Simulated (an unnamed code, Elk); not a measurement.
## Bands of LaP

```yaml
crystal:
  lattice:
    - [0.00000, 3.01250, 3.01250]
    - [3.01250, 0.00000, 3.01250]
    - [3.01250, 3.01250, 0.00000]
  atoms:
    - { symbol: La, position: [0.00000, 0.00000, 0.00000] }
    - { symbol: P, position: [0.50000, 0.50000, 0.50000] }
```

Atom numbers follow the list: La1, P2.

The conventional cell has a = 6.025 Å, b = 6.025 Å, c = 6.025 Å, α = 90.00°, β = 90.00°, γ = 90.00°. Around La (atom 1) lie 6 P at 3.01 Å. Around P (atom 2) lie 6 La at 3.01 Å.

The cell is COD entry 1538844, as deposited and not checked against the literature; nothing was relaxed.

Spin–orbit coupling is left out, though it moves levels of the heavy atoms by tenths of an eV or more.

Computed with Elk 11.2.3 with local patches, DFT, PBE, all-electron APW+lo, Dirac cores, scalar-relativistic bands.

Numerical set-up: a Γ-centred 10×10×10 k mesh, Fermi–Dirac smearing of 0.0272 eV, R·Kmax = 8 on the mean sphere radius, lmax = 10, no spin polarisation; local orbitals for empty d or f shells were added to the species files; the unnamed code's LAPW agrees with Elk's plain run of this crystal in finding no gap (where the two part, Elk's levels and gaps are left out).

Points in fractions of the reciprocal vectors of this cell: Γ (0, 0, 0), X (0.5, 0, 0.5), U (0.625, 0.25, 0.625), K (0.375, 0.375, 0.75), L (0.5, 0.5, 0.5), W (0.5, 0.25, 0.75). The path joins them by straight lines in the order Γ–X–U–K–Γ–L–W–X; legs that retrace an earlier one aren't tabulated. Energies are in eV from the Fermi level.

(1) Metal or insulator at this level of theory?

(2) Tabulate bands 6 to 11, counted from the lowest band of the run, along the path.

Answers

(1) No gap opens: metallic or semimetallic.

(2) 
```json
{"k (1/Å)": "0.00", "point": "Γ", "band 6": "0.09", "band 7": "0.09", "band 8": "0.09", "band 9": "1.79", "band 10": "1.79", "band 11": "1.79"}
{"k (1/Å)": "0.10", "point": "", "band 6": "-0.17", "band 7": "0.05", "band 8": "0.05", "band 9": "1.70", "band 10": "1.88", "band 11": "1.88"}
{"k (1/Å)": "0.20", "point": "", "band 6": "-0.72", "band 7": "-0.05", "band 8": "-0.05", "band 9": "1.49", "band 10": "2.10", "band 11": "2.10"}
{"k (1/Å)": "0.30", "point": "", "band 6": "-1.28", "band 7": "-0.14", "band 8": "-0.14", "band 9": "1.22", "band 10": "2.38", "band 11": "2.38"}
{"k (1/Å)": "0.40", "point": "", "band 6": "-1.72", "band 7": "-0.21", "band 8": "-0.21", "band 9": "0.94", "band 10": "2.62", "band 11": "2.62"}
{"k (1/Å)": "0.50", "point": "", "band 6": "-1.96", "band 7": "-0.25", "band 8": "-0.25", "band 9": "0.67", "band 10": "2.78", "band 11": "2.78"}
{"k (1/Å)": "0.60", "point": "", "band 6": "-1.97", "band 7": "-0.25", "band 8": "-0.25", "band 9": "0.43", "band 10": "2.84", "band 11": "2.87"}
{"k (1/Å)": "0.70", "point": "", "band 6": "-1.79", "band 7": "-0.22", "band 8": "-0.22", "band 9": "0.23", "band 10": "2.87", "band 11": "2.93"}
{"k (1/Å)": "0.79", "point": "", "band 6": "-1.47", "band 7": "-0.18", "band 8": "-0.18", "band 9": "0.08", "band 10": "2.89", "band 11": "2.93"}
{"k (1/Å)": "0.89", "point": "", "band 6": "-1.14", "band 7": "-0.14", "band 8": "-0.14", "band 9": "-0.03", "band 10": "2.90", "band 11": "2.94"}
{"k (1/Å)": "0.99", "point": "", "band 6": "-0.92", "band 7": "-0.12", "band 8": "-0.12", "band 9": "-0.08", "band 10": "2.91", "band 11": "2.94"}
{"k (1/Å)": "1.04", "point": "X", "band 6": "-0.89", "band 7": "-0.12", "band 8": "-0.12", "band 9": "-0.09", "band 10": "2.91", "band 11": "2.94"}
{"k (1/Å)": "1.09", "point": "", "band 6": "-0.89", "band 7": "-0.27", "band 8": "-0.14", "band 9": "0.05", "band 10": "2.90", "band 11": "2.94"}
{"k (1/Å)": "1.18", "point": "", "band 6": "-0.90", "band 7": "-0.61", "band 8": "-0.28", "band 9": "0.37", "band 10": "2.90", "band 11": "2.93"}
{"k (1/Å)": "1.27", "point": "", "band 6": "-1.00", "band 7": "-0.93", "band 8": "-0.52", "band 9": "0.73", "band 10": "2.88", "band 11": "2.90"}
{"k (1/Å)": "1.37", "point": "", "band 6": "-1.40", "band 7": "-0.97", "band 8": "-0.79", "band 9": "1.15", "band 10": "2.85", "band 11": "2.85"}
{"k (1/Å)": "1.41", "point": "U", "band 6": "-1.60", "band 7": "-0.98", "band 8": "-0.92", "band 9": "1.38", "band 10": "2.82", "band 11": "2.83"}
{"k (1/Å)": "1.46", "point": "", "band 6": "-1.66", "band 7": "-0.99", "band 8": "-0.96", "band 9": "1.47", "band 10": "2.78", "band 11": "2.85"}
{"k (1/Å)": "1.56", "point": "", "band 6": "-1.78", "band 7": "-1.04", "band 8": "-1.02", "band 9": "1.73", "band 10": "2.65", "band 11": "2.89"}
{"k (1/Å)": "1.66", "point": "", "band 6": "-1.87", "band 7": "-1.08", "band 8": "-1.05", "band 9": "2.04", "band 10": "2.46", "band 11": "2.92"}
{"k (1/Å)": "1.76", "point": "", "band 6": "-1.89", "band 7": "-1.08", "band 8": "-1.06", "band 9": "2.19", "band 10": "2.34", "band 11": "2.93"}
{"k (1/Å)": "1.85", "point": "", "band 6": "-1.83", "band 7": "-1.06", "band 8": "-1.03", "band 9": "1.88", "band 10": "2.56", "band 11": "2.91"}
{"k (1/Å)": "1.95", "point": "", "band 6": "-1.72", "band 7": "-1.00", "band 8": "-1.00", "band 9": "1.59", "band 10": "2.72", "band 11": "2.87"}
{"k (1/Å)": "2.05", "point": "K", "band 6": "-1.60", "band 7": "-0.98", "band 8": "-0.92", "band 9": "1.38", "band 10": "2.82", "band 11": "2.83"}
{"k (1/Å)": "2.15", "point": "", "band 6": "-1.98", "band 7": "-1.18", "band 8": "-1.01", "band 9": "1.89", "band 10": "2.73", "band 11": "2.78"}
{"k (1/Å)": "2.25", "point": "", "band 6": "-2.28", "band 7": "-1.37", "band 8": "-1.02", "band 9": "2.34", "band 10": "2.61", "band 11": "2.72"}
{"k (1/Å)": "2.35", "point": "", "band 6": "-2.44", "band 7": "-1.49", "band 8": "-0.99", "band 9": "2.46", "band 10": "2.62", "band 11": "2.64"}
{"k (1/Å)": "2.45", "point": "", "band 6": "-2.44", "band 7": "-1.51", "band 8": "-0.92", "band 9": "2.29", "band 10": "2.53", "band 11": "2.75"}
{"k (1/Å)": "2.55", "point": "", "band 6": "-2.28", "band 7": "-1.44", "band 8": "-0.80", "band 9": "2.13", "band 10": "2.41", "band 11": "2.78"}
{"k (1/Å)": "2.65", "point": "", "band 6": "-1.97", "band 7": "-1.27", "band 8": "-0.65", "band 9": "1.97", "band 10": "2.26", "band 11": "2.74"}
{"k (1/Å)": "2.75", "point": "", "band 6": "-1.55", "band 7": "-1.02", "band 8": "-0.46", "band 9": "1.85", "band 10": "2.11", "band 11": "2.60"}
{"k (1/Å)": "2.85", "point": "", "band 6": "-1.05", "band 7": "-0.70", "band 8": "-0.26", "band 9": "1.77", "band 10": "1.98", "band 11": "2.36"}
{"k (1/Å)": "2.96", "point": "", "band 6": "-0.53", "band 7": "-0.35", "band 8": "-0.08", "band 9": "1.75", "band 10": "1.88", "band 11": "2.09"}
{"k (1/Å)": "3.06", "point": "", "band 6": "-0.10", "band 7": "-0.04", "band 8": "0.04", "band 9": "1.77", "band 10": "1.81", "band 11": "1.88"}
{"k (1/Å)": "3.16", "point": "Γ", "band 6": "0.09", "band 7": "0.09", "band 8": "0.09", "band 9": "1.79", "band 10": "1.79", "band 11": "1.79"}
{"k (1/Å)": "3.25", "point": "", "band 6": "-0.05", "band 7": "0.00", "band 8": "0.00", "band 9": "1.79", "band 10": "1.83", "band 11": "1.83"}
{"k (1/Å)": "3.35", "point": "", "band 6": "-0.42", "band 7": "-0.23", "band 8": "-0.23", "band 9": "1.79", "band 10": "1.94", "band 11": "1.94"}
{"k (1/Å)": "3.44", "point": "", "band 6": "-0.88", "band 7": "-0.52", "band 8": "-0.52", "band 9": "1.80", "band 10": "2.10", "band 11": "2.10"}
{"k (1/Å)": "3.54", "point": "", "band 6": "-1.38", "band 7": "-0.81", "band 8": "-0.81", "band 9": "1.85", "band 10": "2.28", "band 11": "2.28"}
{"k (1/Å)": "3.63", "point": "", "band 6": "-1.86", "band 7": "-1.08", "band 8": "-1.08", "band 9": "1.95", "band 10": "2.46", "band 11": "2.46"}
{"k (1/Å)": "3.73", "point": "", "band 6": "-2.29", "band 7": "-1.31", "band 8": "-1.31", "band 9": "2.09", "band 10": "2.60", "band 11": "2.60"}
{"k (1/Å)": "3.82", "point": "", "band 6": "-2.64", "band 7": "-1.48", "band 8": "-1.48", "band 9": "2.25", "band 10": "2.69", "band 11": "2.69"}
{"k (1/Å)": "3.92", "point": "", "band 6": "-2.90", "band 7": "-1.60", "band 8": "-1.60", "band 9": "2.39", "band 10": "2.74", "band 11": "2.74"}
{"k (1/Å)": "4.01", "point": "", "band 6": "-3.03", "band 7": "-1.66", "band 8": "-1.66", "band 9": "2.48", "band 10": "2.76", "band 11": "2.76"}
{"k (1/Å)": "4.06", "point": "L", "band 6": "-3.05", "band 7": "-1.67", "band 8": "-1.67", "band 9": "2.49", "band 10": "2.77", "band 11": "2.77"}
{"k (1/Å)": "4.11", "point": "", "band 6": "-3.04", "band 7": "-1.67", "band 8": "-1.66", "band 9": "2.49", "band 10": "2.76", "band 11": "2.77"}
{"k (1/Å)": "4.21", "point": "", "band 6": "-2.93", "band 7": "-1.62", "band 8": "-1.59", "band 9": "2.46", "band 10": "2.73", "band 11": "2.77"}
{"k (1/Å)": "4.31", "point": "", "band 6": "-2.73", "band 7": "-1.52", "band 8": "-1.47", "band 9": "2.42", "band 10": "2.65", "band 11": "2.79"}
{"k (1/Å)": "4.40", "point": "", "band 6": "-2.46", "band 7": "-1.39", "band 8": "-1.32", "band 9": "2.35", "band 10": "2.54", "band 11": "2.83"}
{"k (1/Å)": "4.50", "point": "", "band 6": "-2.18", "band 7": "-1.23", "band 8": "-1.18", "band 9": "2.29", "band 10": "2.41", "band 11": "2.88"}
{"k (1/Å)": "4.60", "point": "", "band 6": "-1.92", "band 7": "-1.10", "band 8": "-1.07", "band 9": "2.24", "band 10": "2.30", "band 11": "2.93"}
{"k (1/Å)": "4.70", "point": "", "band 6": "-1.74", "band 7": "-1.01", "band 8": "-1.00", "band 9": "2.22", "band 10": "2.24", "band 11": "2.96"}
{"k (1/Å)": "4.80", "point": "W", "band 6": "-1.67", "band 7": "-0.98", "band 8": "-0.98", "band 9": "2.22", "band 10": "2.22", "band 11": "2.97"}
{"k (1/Å)": "4.89", "point": "", "band 6": "-1.57", "band 7": "-0.98", "band 8": "-0.94", "band 9": "1.81", "band 10": "2.52", "band 11": "2.96"}
{"k (1/Å)": "4.99", "point": "", "band 6": "-1.28", "band 7": "-0.96", "band 8": "-0.85", "band 9": "1.35", "band 10": "2.72", "band 11": "2.95"}
{"k (1/Å)": "5.08", "point": "", "band 6": "-0.93", "band 7": "-0.87", "band 8": "-0.72", "band 9": "0.88", "band 10": "2.83", "band 11": "2.94"}
{"k (1/Å)": "5.18", "point": "", "band 6": "-0.91", "band 7": "-0.52", "band 8": "-0.44", "band 9": "0.45", "band 10": "2.89", "band 11": "2.94"}
{"k (1/Å)": "5.27", "point": "", "band 6": "-0.89", "band 7": "-0.26", "band 8": "-0.16", "band 9": "0.07", "band 10": "2.90", "band 11": "2.94"}
{"k (1/Å)": "5.32", "point": "X", "band 6": "-0.89", "band 7": "-0.12", "band 8": "-0.12", "band 9": "-0.09", "band 10": "2.91", "band 11": "2.94"}
```

Wall time of the runs with 2 atoms in the input: unnamed code, 19 s on one thread of Arm Neoverse V1. The hosts were shared, and the unnamed code was a development build.
